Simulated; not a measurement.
**Notes on GdSi2Ag2**

```xyz
10
Lattice="-2.0789 2.0789 5.3634 2.0789 -2.0789 5.3634 4.1579 4.1579 -10.7267" Properties=species:S:1:pos:R:3 pbc="T T T"
Si    0.0000    0.0000    4.0225
Si    2.0789    2.0789   -1.3408
Si    0.0000    0.0000    6.7042
Si    2.0789    2.0789    1.3408
Ag    0.0000    2.0789    2.6817
Ag    2.0789    4.1579   -2.6817
Ag    2.0789    0.0000    2.6817
Ag    4.1579    2.0789   -2.6817
Gd    0.0000    0.0000    0.0000
Gd    2.0789    2.0789   -5.3634
```

Level: PBE, with U = 4.26 eV and J = 0.57 eV on Gd f (all-electron-ortho-atomic projectors), collinear spin; 420 eV; 6×6×3 Γ-centred mesh; fermi-dirac occupations (width 0.0776 eV); the program, fixed geometry.

Magnetic state (reached from a saved solution, and it need not be the lowest): Gd9 up, Gd10 down.

**Charges.** Bader charges in e: Gd +1.51, Si -0.26, Ag -0.50. In the mean Gd gives up most and Ag takes most.
**Forces.** The largest is on Si2 (and as large on other atoms): 2.68 eV/Å, components (0.00, 0.00, 2.68). It makes 123° with the line to a nearest neighbour, Ag6 at 2.47 Å.
**Moments.** Gd9 +7.14, Gd10 -7.14 μB of spin moment in Bader basins; net size 0.00 μB a cell.
**Stress.** The pressure is 4.3 GPa (compression positive), so with the atoms held at these fractions the cell would first expand; the forces are large, so a full relaxation may end otherwise. The principal stresses -1.3, 7.1, 7.1 GPa differ, so its shape would change too.
**Electronic structure.** It is a metal, with about 2.5 states/eV a cell as the mean within 0.25 eV of the Fermi level, mostly Gd d (39 %) and Si p (38 %).

Origin: a database entry at a rescaled volume. Caveats: forces this large suggest misplaced atoms in the database entry; the k mesh is coarse if the cell is a metal; atoms or cell far from equilibrium.

Run time: the run behind this (10 atoms in its input) needed 81 s of wall time on 2 threads (processor not recorded). The program was a development build.
